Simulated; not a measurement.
# PbO2: the effect of functional

PbO2:

```
Pb O
1.0
     0.00000    2.73755    2.73755
     2.73755    0.00000    2.73755
     2.73755    2.73755    0.00000
Pb O
1 2
Direct
  0.00000 0.00000 0.00000
  0.75000 0.75000 0.75000
  0.25000 0.25000 0.25000
```

The cell comes from a database or a generator and needn't be the stable form of this composition.

The cell isn't the ideal one: volume scaled by 1.04.

Alike in all runs:

- Program: an electronic-structure code
- Task: single point
- Potentials or basis: all-electron LAPW, scalar-relativistic
- Basis error allowed: 0.002 eV/atom
- k mesh: 9 × 9 × 9
- Occupations: fermi-dirac, width 0.05 eV
- Spin: no spin polarisation

Question: One run gave: pressure -14.2 GPa. Which functional did it use?
A. r2SCAN
B. LDA
C. PBEsol

Answer: B.

| functional | cutoff | pressure (GPa) |
| --- | --- | --- |
| LDA | 282 eV (chosen from the basis error) | -14.2 |
| PBEsol | 282 eV (chosen from the basis error) | -10.1 |
| r2SCAN | 283 eV (chosen from the basis error) | -11.2 |

Runs at the PBE level aren't shown here.

Wall time of the runs with 3 atoms in the input: PBEsol single point, 6.5 s; LDA single point, 6.7 s; r2SCAN single point, 8.5 s. They ran on 2 threads of Intel Xeon Platinum 8259CL (Skylake/Cascade Lake). The times give a sense of scale, and aren't a controlled comparison. The hosts were shared with other jobs. The program was a development build.
